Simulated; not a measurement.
## Calculated with an electronic-structure code: ScCuO2, relaxation

Launch command:

```bash
dft run input.yaml --threads 2 --pin off --max-ram 4096MiB --backend cpu --events-out ev --progress --plain --runs-dir out
```

input.yaml:

```yaml
crystal:
  lattice:
    - [3.20643584, 0.0, 0.0]
    - [-1.60321792, 2.77685381, 0.0]
    - [0.0, 0.0, 11.32943972]
  atoms:
    - { symbol: Cu, position: [0.3333, 0.6667, 0.25] }
    - { symbol: Cu, position: [0.6666, 0.3333, 0.75] }
    - { symbol: Sc, position: [0.0, 0.0, 0.0] }
    - { symbol: Sc, position: [0.0, 0.0, 0.5] }
    - { symbol: O, position: [0.3333, 0.6667, 0.08976] }
    - { symbol: O, position: [0.6666, 0.3333, 0.58976] }
    - { symbol: O, position: [0.3333, 0.6667, 0.41024] }
    - { symbol: O, position: [0.6667, 0.3334, 0.91024] }
kpoints:
  mp_grid: { grid: [8, 8, 2], shift: [0, 0, 0] }
magnetization:
  spin_polarized: true
scf:
  occupations: { method: cold, width: 0.1851 }
  lower_state_search: "off"
hamiltonian:
  pseudopotentials: { kind: paw }
  xc: r2scan
basis:
  ecutwfc: 500
  fft_grid_basis: typed
relax:
  max_steps: 60
  cell: { p_target: 0.0 }
output:
  forces: true
  stress: true
  eigenvalues: true
  bader: true
  populations: true
  elf: true
  write_potential: true
  volumetric_format: npy
  dos:
    e_range: [-12, 8]
    de: 0.05
    projected: { site_lists: { Cu: [Cu], O: [O], Sc: [Sc] } }
  write_density: true
checkpoint:
  read: saved_state
```

Origin of the cell: a database entry, scaled a little.

The saved state is a converged single point of the same cell.

Steps («new basis» is an SCF on plane waves selected anew at the same cell):

| step | ΔF (meV/atom) | max force component (eV/Å) | P (GPa) | volume (Å³) | SCF iterations | step was |
| --- | --- | --- | --- | --- | --- | --- |
| 1 | 0.0 | 0.047 | 1.21 | 100.88 | 8 | accepted |
| 2 | -0.3 | 0.029 | 0.31 | 101.54 | 7 | accepted |
| 3 | -0.3 | 0.022 | 0.02 | 101.69 | 5 | accepted |
| 4 | -0.3 | 0.001 | -0.01 | 101.69 | 5 | accepted |
| 5 | -0.4 | 0.001 | -0.01 | 101.69 | 7 | new basis |

Before:

Space group P6_3/mmc (No. 194); the run's cell has a = 3.206 Å, b = 3.206 Å, c = 11.329 Å, α = 90.00°, β = 90.00°, γ = 120.00°. Shortest distances: Cu–O 1.82 Å, O–Sc 2.11 Å, O–O 2.75 Å, Cu–Cu 3.21 Å, Sc–Sc 3.21 Å, Cu–Sc 3.38 Å.

After:

Space group P6_3/mmc (No. 194); the run's cell has a = 3.216 Å, b = 3.216 Å, c = 11.351 Å, α = 90.00°, β = 90.00°, γ = 120.00°. Shortest distances: Cu–O 1.82 Å, O–Sc 2.12 Å, O–O 2.75 Å, Cu–Cu 3.22 Å, Sc–Sc 3.22 Å, Cu–Sc 3.39 Å.

```
CELL_PARAMETERS angstrom
3.21641 0.00000 0.00001
-1.60821 2.78550 0.00001
0.00004 0.00007 11.35061
ATOMIC_POSITIONS crystal
Cu 0.33331 0.66668 0.25000
Cu 0.66664 0.33334 0.75000
Sc 0.99998 0.00000 0.00000
Sc 0.99999 0.00001 0.50000
O 0.33331 0.66668 0.08954
O 0.66663 0.33334 0.58954
O 0.33330 0.66668 0.41046
O 0.66665 0.33336 0.91046
```

| Quantity | Value |
| --- | --- |
| Free energy lowered by | 0.4 meV/atom |
| Volume change | 0.81 % |
| Final pressure | -0.01 GPa |
| Relaxation steps listed | 5 |

Caveats: spin is on but no moment was typed; wide smearing.

It ran for 2.3 min on 2 threads of Intel(R) Xeon(R) 6975P-C (Granite Rapids) (shared host), peak memory 1 GiB, from a saved density.
